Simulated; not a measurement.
**Zr: how the settings move a single-point run**

Aim: see which settings change the result for Zr, by how much, and at what cost.

Computed with an electronic-structure code (reference: DFT, r2SCAN, all-electron LAPW, scalar-relativistic, unless a step's input says otherwise).

3 further runs of the same task are left out: 1 that didn't finish, 2 set aside as unsound or not needed.

### Step 1. Starting point

The structure is cubic, space group Im-3m (No. 229). Conventional cell: a = 3.582 Å, b = 3.582 Å, c = 3.582 Å, α = 90.00°, β = 90.00°, γ = 90.00°. Around Zr (site symmetry m-3m) lie 8 Zr at 3.10 Å.

Coordinates:

```
CELL_PARAMETERS angstrom
-1.79085 1.79085 1.79085
1.79085 -1.79085 1.79085
1.79085 1.79085 -1.79085
ATOMIC_POSITIONS crystal
Zr 0.00000 0.00000 0.00000
```

### Step 2. Baseline

The input, input.yaml:

```yaml
crystal:
  lattice:
    - [-1.7908472709, 1.7908472709, 1.7908472709]
    - [1.7908472709, -1.7908472709, 1.7908472709]
    - [1.7908472709, 1.7908472709, -1.7908472709]
  atoms:
    - { symbol: Zr, position: [0.0, 0.0, 0.0] }
kpoints:
  mp_grid: { grid: [13, 13, 13] }
scf:
  occupations: { method: fermi_dirac, width: 0.28 }
hamiltonian:
  xc: r2scan
  pseudopotentials: { kind: all_electron, lapw: { basis_error: 0.00025 } }
output:
  forces: true
  stress: true
  eigenvalues: true
```

Launch:

```sh
> dft run input.yaml --threads 1 --pin off --max-ram 2048MiB --backend cpu --events-out ev --progress --plain --runs-dir out
```

Excerpt of the output:

```text
[...]
Basis set: ecut = 210.46190012235937 eV, 141 PW (Γ), exchange–correlation at level 3
[...]
k-points: 84 of 2197
[...]
SCF iter   1: F=—  HF=-97942.562568 eV  |F-HF|=—  |Δ(HF+E_count)|=         —  Δρ=1.57e-2  dr2=5.08e-2  dr2_τ=7.98e-3  ethr=1.79e-4  ⟨swp⟩=3.0  Hψ=10226  notcnv=0
preconditioner: auto → Kerker (q_TF=auto, 2.820 Å⁻¹)  [metal: Δε(μ)=0.021 eV  Ē_g=7.010 eV  σ=0.280 eV  W_gap=0.02  n_scr=12 (ndim 8)  ℏωp=15.5 eV  f_vac=0.000  D(μ)=1.69/eV (n_scr^D=18)]
SCF iter   2: F=—  HF=-97942.531911 eV  |F-HF|=—  |Δ(HF+E_count)|=   3.07e-2  Δρ=9.08e-3  dr2=1.95e-2  dr2_τ=2.30e-2  ethr=1.79e-4  ⟨swp⟩=2.0  Hψ=4644  notcnv=0
[...]
SCF iter   6: F=—  HF=-97942.552662 eV  |F-HF|=—  |Δ(HF+E_count)|=   3.37e-5  Δρ=1.32e-4  dr2=3.41e-6  dr2_τ=6.41e-8  ethr=1.95e-7  ⟨swp⟩=2.0  Hψ=4647  notcnv=0
SCF iter   7: F=-97942.552662 eV  HF=-97942.552662 eV  |F-HF|=7.76e-8  |Δ(HF+E_count)|=   2.83e-7  Δρ=1.85e-5  dr2=5.54e-8  dr2_τ=3.92e-8  ethr=1.22e-8  ⟨swp⟩=2.1  Hψ=4654  notcnv=0
[...]
SCF converged after 7 iterations
Free energy (F): -97942.552662 eV
[...]
E sigma→0 (E₀):  -97942.339915 eV
[...]
Fermi energy:    15.746150 eV
[...]
  P = ⅓ Tr σ = 1.9349 GPa (19.349 kbar)
[...]
```

It took 11 s on 1 thread of Arm Neoverse V1, shared host; peak memory 0.33 GiB.

### Step 3. Variant: mp_grid.grid [16, 16, 16], scf.algorithm direct_min

Changes to input.yaml since step 2:

```diff
@@ -8,5 +8,6 @@
 kpoints:
-  mp_grid: { grid: [13, 13, 13] }
+  mp_grid: { grid: [16, 16, 16] }
 scf:
   occupations: { method: fermi_dirac, width: 0.28 }
+  algorithm: direct_min
 hamiltonian:
```

Launch:

```sh
> dft run input.yaml --threads 1 --pin off --max-ram 2048MiB --backend cpu --events-out ev --progress --plain --runs-dir out
```

The program printed, cut to the lines that bear on the results:

```text
LAPW: plane waves up to 7.432 Å⁻¹, error target 2.5e-4 eV per atom; small_component_spin mean_spin; Zr in spheres of 1.551 Å, 28 of its electrons in bands, Dirac shells []
band count auto-derived: 19 (N_el = 28.0; filled up to band 14; 18 by the electrons, moments and atoms)
[...]
Pseudopotentials: kind: all_electron
Pseudopotential: Zr, LAPW, valence charge 28, Koelling and Harmon's equation, gaussian nucleus
Functional definition: r2SCAN
[...]
Crystal: 1 atoms, lattice volume = 22.974 Å³
Basis set: ecut = 210.46190012235937 eV, 141 PW (Γ), exchange–correlation at level 3
Bands: 19, of which v1, the nominal top of the filled ones, is band 14 counted from 1 (13 counted from 0)
Symmetry: 48 space group operations
Space group: Im-3m (ITA 229), of the structure as read, at distance tolerance 2.8e-5 Å
k-points: 145 of 4096
[...]
SCF iter   1: F=—  HF=-97942.562599 eV  |F-HF|=—  |Δ(HF+E_count)|=         —  Δρ=1.57e-2  dr2=5.08e-2  dr2_τ=7.98e-3  ethr=1.79e-4  ⟨swp⟩=3.0  Hψ=17684  notcnv=0
[...]
the basis was enlarged: its passes take 2.3 MiB over the memory plan, 1 of 1 planned eigensolver slots
[...]
SCF iter   6: F=-97942.552697 eV  HF=-97942.552697 eV  |F-HF|=1.40e-9  |Δ(HF+E_count)|=   3.04e-9  Δρ=3.71e-7  dr2=2.93e-11  dr2_τ=3.50e-8  ethr=4.75e-12 (applied; sched 1.00e-12)  ⟨swp⟩=3.0  Hψ=9716  notcnv=0
[...]
SCF converged after 6 iterations
Stability not checked: this state was not tested for a lower state beside it, because a direct minimisation reached the state, and no test of it is asked (direct_minimisation; see scf.lower_state_search)
Free energy (F): -97942.552697 eV
[...]
E sigma→0 (E₀):  -97942.340071 eV
Entropy (-TS):   -0.425253 eV (-425.253 meV/atom)
Fermi energy:    15.746050 eV
[...]
--- Forces (eV/Å), atoms counted from 1 ---
  atom   1  Zr     0.00000000     0.00000000    -0.00000000
[...]
--- Stress (GPa, compression-positive) ---
        1.936055      -0.000000      -0.000000
       -0.000000       1.936055      -0.000000
       -0.000000      -0.000000       1.936055
  P = ⅓ Tr σ = 1.9361 GPa (19.361 kbar)
--- Band table (eV; the first three rows and the last of 145) ---
  k-point 0: bands = ["-301.2229", "-301.2229", "-301.2229", "-155.0762", "-155.0762", "-155.0762", "-155.0762", "-155.0762", "-34.4069", "-11.1886", "-11.1886", "-11.1886", "10.0209", "17.0632", "17.0632", "17.0632", "19.6307", "19.6307", "28.6697"]
[...]
```

Wall time 37 s (1 thread of Arm Neoverse V1, shared host); peak memory 0.48 GiB.

Changing the k-point mesh and solver leaves the energy as it was (0.0 meV/atom). Cost: 6 SCF cycles against 7, 37 s against 11 s.

### Step 4. Side by side

| run | ending | energy change | pressure (GPa) | gap (eV) | force (eV/Å) | cycles | time |
| --- | --- | --- | --- | --- | --- | --- | --- |
| reference | converged | 0 | 1.9 | 0.00 | 0.00 | 7 | 11 s |
| 1: mp_grid.grid [16, 16, 16], scf.algorithm direct_min | converged | 0.0 meV/atom | 1.9 | 0.00 | 0.00 | 6 | 37 s |

Residual by cycle in the longest SCF loop of each run; runs are numbered as in the table. The quantity is the density residual dr2, in eV.

| cycle | reference | run 1 |
| --- | --- | --- |
| 1 | 0.0508 | 0.0508 |
| 2 | 0.0195 | 8.8e-4 |
| 3 | 0.00775 | 3.4e-4 |
| 4 | 0.00124 | 7.0e-8 |
| 5 | 5.5e-5 | 7.3e-11 |
| 6 | 3.4e-6 | 2.9e-11 |
| 7 | 5.5e-8 | - |

**Reading.** Changing the k-point mesh and solver leaves the energy as it was (0.0 meV/atom). Cost: 6 SCF cycles against 7, 37 s against 11 s.
